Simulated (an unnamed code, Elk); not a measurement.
## Do two all-electron codes agree on LaS?

```
La S
1.0
     0.00000    2.94160    2.94160
     2.94160    0.00000    2.94160
     2.94160    2.94160    0.00000
La S
1 1
Direct
  0.00000 0.00000 0.00000
  0.50000 0.50000 0.50000
```

Atom numbers follow the list: La1, S2.

Structure from Materials Project entry mp-2350 (possibly hypothetical), not relaxed further.

Spin–orbit coupling is left out, though it moves levels of the heavy atoms by tenths of an eV or more.

Levels of theory: DFT, PBE, all-electron LAPW, scalar-relativistic (unnamed code); DFT, PBE, all-electron APW+lo, Dirac cores, scalar-relativistic bands (Elk 11.2.3 with local patches).

For LAPW: a Γ-centred 11×11×11 k mesh, Fermi–Dirac smearing of 0.05 eV, basis error target 0.5 meV/atom, no spin polarisation. Elk uses a Γ-centred 10×10×10 k mesh, Fermi–Dirac smearing of 0.0816 eV, R·Kmax = 8 on the mean sphere radius, lmax = 10; local orbitals for empty d or f shells were added to the species files.

Levels are in eV from the Fermi level of each run, named by the unnamed code's filling and matched by band index.

(1) Give the gap or its absence and band levels at some symmetry points as each program finds them.

(2) How closely do the listed levels (all under 8 eV) agree, and where least?

## Answers

(1) Gap: none: with an odd electron count and no spin polarisation the bands can't all be full, a metal in this set-up (in compounds, spin order or a distortion in a larger cell can open a gap).
```csv
quantity,unnamed code,Elk,difference
"third level below zero at L (0.500, 0.500, 0.500)",-5.711,-5.742,-0.031
"highest filled level at L (0.500, 0.500, 0.500)",-4.701,-4.730,-0.029
"lowest empty level at L (0.500, 0.500, 0.500)",1.085,1.063,-0.022
"third empty level at L (0.500, 0.500, 0.500)",1.442,1.423,-0.019
"third level below zero at Γ (0.000, 0.000, 0.000)",-3.261,-3.292,-0.031
"lowest empty level at Γ (0.000, 0.000, 0.000)",0.220,0.187,-0.033
"third level below zero at X (0.500, 0.000, 0.500)",-3.322,-3.353,-0.031
"highest filled level at X (0.500, 0.000, 0.500)",-1.809,-1.841,-0.032
"lowest empty level at X (0.500, 0.000, 0.500)",1.616,1.597,-0.019
```

(2) On average within 28 meV; the largest difference is 33 meV, for the lowest empty level at Γ (0.000, 0.000, 0.000). Mesh, smearing or basis can differ between the runs, so the differences give a measure of numerical error and don't rank the programs.

Wall-clock times with 2 atoms in the input: unnamed code, 13 s on one thread (processor not recorded). Time covers all that its run computed. Some hosts were shared with other jobs. The unnamed code was a development build.
